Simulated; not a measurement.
## ZrO2: the effect of Hubbard term

Crystal: ZrO2.

```xyz
12
Lattice="5.2600 0.0000 0.0000 0.0000 5.0680 0.0000 0.0000 0.0000 5.0770" Properties=species:S:1:pos:R:3 pbc="T T T"
Zr    2.7878    3.7148    1.2692
Zr    2.4722    1.3532    3.8077
Zr    0.1578    1.3532    1.2692
Zr    5.1022    3.7148    3.8077
O     3.8345    2.3465    2.5385
O     1.4255    2.7215    0.0000
O     1.2045    2.7215    2.5385
O     4.0555    2.3465    0.0000
O     4.5289    4.7234    2.0003
O     0.7311    0.3446    4.5388
O     1.8989    0.3446    2.0003
O     3.3611    4.7234    4.5388
```

Measurements of this composition are mostly on another form, of space group No. 14.

Alike in all runs:

```yaml
Program: an electronic-structure code
Task: single point
Functional: PBE
Potentials_or_basis: built-in PAW
Cutoff: "420 eV (not typed: the program's choice for these potentials)"
k_mesh: 4 × 4 × 4
Occupations: fermi-dirac, width 0.05 eV
Spin: no spin polarisation
Hubbard_projectors: ortho-atomic (the default)
Double_counting: fll (the default)
```

```tsv
Hubbard term	gap on the mesh (eV)	pressure (GPa)	largest force (eV/Å)
Zr d U = 5 eV	4.81	12.6	0.27
Zr d U = 6 eV	5.02	14.1	0.31
Zr d U = 8 eV	?	?	?
```

Q: What does the run with Hubbard term Zr d U = 8 eV give?

A: gap on the mesh 5.45 eV; pressure 17.4 GPa; largest force 0.40 eV/Å.

A k mesh can miss the band edges.

Timing: 3 timed runs behind this (PBE+U single point; inputs of 12 atoms) needed 9.1 to 11 s of wall time each, on 4 threads of Arm Neoverse V1. Launch command: `dft run input.yaml --threads 4 --pin off --max-ram 11264MiB --backend cpu --events-out ev --progress --plain --runs-dir out`. The hosts were shared, so the times are rough. The program was a development build.
